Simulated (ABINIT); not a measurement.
Crystal: I.

```xyz
1
Lattice="2.5383 -3.7066 0.0000 2.5383 3.7066 0.0000 -1.6209 0.0000 2.3811" Properties=species:S:1:pos:R:3 pbc="T T T"
I     1.7279    0.0000    1.1905
```

| Quantity | Value |
| --- | --- |
| Program | ABINIT 10.8.3 (patched build) |
| Task | relaxation of cell and atoms |
| Functional | LDA |
| Potentials or basis | PseudoDojo NC SR LDA v0.4.1 standard |
| Cutoff | 1061 eV |
| k mesh | 5 × 5 × 8 |
| Occupations | fermi-dirac, width 0.05 eV |
| Spin | no spin polarisation |

At the start: pressure -0.8 GPa; volume 44.81 Å³/atom.

How do energy, volume and symmetry change on relaxing?

Over 21 steps the energy falls by 94.4 meV/atom and the volume is 36.60 Å³/atom (-18.3 %); space group Immm (No. 71, to 0.05 Å).

Step by step:
| step | energy change (eV) | largest force (eV/Å) | pressure (GPa) | volume (Å³) |
| --- | --- | --- | --- | --- |
| 1 | 0.0000 | 0.0000 | -0.79 | 44.81 |
| 2 | -0.0043 | 0.0000 | -0.99 | 44.70 |
| 3 | -0.0326 | 0.0000 | -2.58 | 43.01 |
| 4 | -0.0406 | 0.0000 | -2.66 | 42.26 |
| 5 | -0.0741 | 0.0000 | -1.15 | 36.85 |
| 6 | -0.0864 | 0.0000 | -1.32 | 38.38 |
| 7 | -0.0929 | 0.0000 | -0.39 | 37.32 |
| 8 | -0.0936 | 0.0000 | 0.03 | 36.75 |
| 9 | -0.0936 | 0.0000 | -0.02 | 36.79 |
| 10 | -0.0937 | 0.0000 | -0.10 | 36.85 |
| 11 | -0.0939 | 0.0000 | -0.18 | 36.88 |
| 12 | -0.0942 | 0.0000 | -0.20 | 36.81 |
| 13 | -0.0943 | 0.0000 | -0.12 | 36.68 |
| 14 | -0.0944 | 0.0000 | -0.02 | 36.58 |
| 15 | -0.0944 | 0.0000 | 0.00 | 36.57 |
| 16 | -0.0944 | 0.0000 | 0.00 | 36.57 |
| 17 | -0.0944 | 0.0000 | 0.00 | 36.57 |
| 18 | -0.0944 | 0.0000 | 0.00 | 36.57 |
| 19 | -0.0944 | 0.0000 | 0.00 | 36.58 |
| 20 | -0.0944 | 0.0000 | 0.00 | 36.59 |
| 21 | -0.0944 | 0.0000 | 0.00 | 36.60 |

Final structure:
```
I
1.0
     2.29496   -3.52913   -0.19144
     2.29496    3.52913   -0.19144
    -1.64504    0.00000    2.39646
I
1
Direct
  0.50000 0.50000 0.50000
```

Caveat: the volume moved by over 15 %; an odd number of electrons without spin polarisation forces a metal; a magnetic or distorted state may lie lower.

Timing: the LDA cell relaxation behind this took 19 min (wall time) on one thread of Arm Neoverse V1. The command was `abinit run.abi > log 2>&1`. The host was shared, so the time is rough.
